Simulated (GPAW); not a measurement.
CrB2:

```xyz
3
Lattice="2.9700 0.0000 0.0000 -1.4850 2.5721 0.0000 0.0000 0.0000 3.0700" Properties=species:S:1:pos:R:3 pbc="T T T"
Cr    0.0000    0.0000    0.0000
B     1.4850    0.8574    1.5350
B     0.0000    1.7147    1.5350
```

Base run:

| Quantity | Value |
| --- | --- |
| Program | GPAW 26.7.0 |
| Functional | PBEsol |
| Potentials or basis | PAW data sets generated in the run's folder for this functional |
| Cutoff | 800 eV |
| Basis | pw |
| k mesh | 8 × 8 × 6 |
| Occupations | fermi-dirac, width 0.05 eV |
| Spin | collinear spin, ferromagnetic start |
| Starting moments | [3.0, 0.0, 0.0] μB |

Its results: pressure -10.1 GPa; net moment 1.14 μB per cell; site moments Cr +1.11; B -0.01 μB.

Problem. After a change of settings the same cell gave: pressure 28.0 GPa; net moment 2.96 μB per cell; site moments Cr +3.19; B -0.07 μB. Which change was it?
A. hubbard terms from none to Cr d U = 2 eV
B. k mesh from 8 × 8 × 6 to 10 × 10 × 9
C. hubbard terms from none to Cr d U = 6 eV
D. k mesh from 8 × 8 × 6 to 8 × 8 × 7; band points from 60 to 80

Solution. C.

Caveats: a cell with one magnetic atom can't hold antiferromagnetic order, which such compounds often take; the pressure on the cell as given is tens of GPa (some runs); the U is typed as a test and isn't derived for this compound (some runs).

Not every run made on this cell is shown here.

Wall time of the runs with 3 atoms in the input: PBEsol single point, 37 s; PBEsol band structure (2 runs), 44 to 64 s each; PBEsol+U band structure (6 runs), 54 to 59 s each. They ran on one thread of Arm Neoverse V2 or Intel Xeon 6975P-C (Granite Rapids). The times give a sense of scale, and aren't a controlled comparison. The hosts were shared, so the times are rough.
